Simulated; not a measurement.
The cell is Cs₂HgF₄ (I4/mmm) from a database structure; cell and atoms were relaxed with r2SCAN. Space group I4/mmm (No. 139), tetragonal; conventional cell a = 4.644 Å, c = 14.509 Å, 22.35 Å³ an atom. Cs is surrounded by 9 F at 2.93–3.29 Å; Hg is surrounded by 6 F at 2.24–2.32 Å; F is surrounded by 1 Hg at 2.24 Å and 5 Cs at 2.93–3.29 Å; F is surrounded by 2 Hg at 2.32 Å and 4 Cs at 3.12 Å.

```cif
data_structure
_symmetry_space_group_name_H-M 'P 1'
_symmetry_Int_Tables_number 1
_cell_length_a 7.9629
_cell_length_b 7.9629
_cell_length_c 7.9629
_cell_angle_alpha 146.096
_cell_angle_beta 146.096
_cell_angle_gamma 48.704
_cell_volume 156.42
loop_
_atom_site_label
_atom_site_type_symbol
_atom_site_fract_x
_atom_site_fract_y
_atom_site_fract_z
_atom_site_occupancy
Cs1 Cs 0.35677 0.35677 0.00000 1
Cs2 Cs 0.64323 0.64323 0.00000 1
Hg1 Hg 0.00000 0.00000 0.00000 1
F1 F 0.15456 0.15456 0.00000 1
F2 F 0.84544 0.84544 0.00000 1
F3 F 0.00000 0.50000 0.50000 1
F4 F 0.50000 0.00000 0.50000 1
```

3 runs of a plane-wave code on this cell differ in the functional (and in the settings that go with it). Levels are in eV from each run's valence top; v1 is the last filled band, c1 the first empty one.

Run A, mean stress +0.7 GPa (compression positive):
```tsv
point	v4	v3	v2	v1	c1	c2
Γ	-2.08	-1.82	-1.82	-1.62	4.54	8.47
X	-1.77	-1.69	-0.18	0.00	7.43	8.22
P	-1.73	-1.73	-0.18	0.00	7.45	8.52
```

Run B, mean stress 0.0 GPa (compression positive):
```tsv
point	v4	v3	v2	v1	c1	c2
Γ	-1.89	-1.64	-1.64	-1.60	2.59	6.57
X	-1.60	-1.53	-0.17	0.00	5.25	6.31
P	-1.56	-1.56	-0.17	0.00	5.26	6.61
```

Run C, mean stress +2.2 GPa (compression positive):
```tsv
point	v4	v3	v2	v1	c1	c2
Γ	-1.83	-1.69	-1.58	-1.58	2.06	5.97
X	-1.53	-1.47	-0.21	0.00	4.70	5.78
P	-1.50	-1.50	-0.21	0.00	4.71	6.08
```

**Question.** Match the runs to PBE, r2SCAN, PBE0.

**Answer.** A is PBE0, B is r2SCAN, C is PBE. In order of the gap: PBE 2.06, r2SCAN 2.59, PBE0 4.54 eV. The stress vanishes for r2SCAN, which relaxed the cell.

No spin polarisation and no zero-point or thermal motion.

Spin-orbit coupling is left out, which matters wherever the heavy atoms make up the band edges.

The stress of a hybrid is loosely converged in these runs.

Wall time of the runs with 7 atoms in the input: PBE band structure, 11 s; r2SCAN single point, 16 s; PBE relaxation, 58 s; r2SCAN relaxation, 80 s; PBE0 single point, 2.9 min. They ran on 4 threads of Arm Neoverse V1. Launch command: `dft run input.yaml --threads 4 --pin off --max-ram 5529MiB --backend cpu --events-out ev --progress --plain --runs-dir out`. Each time covers all that its run computed. The hosts were shared, and the program was a development build.
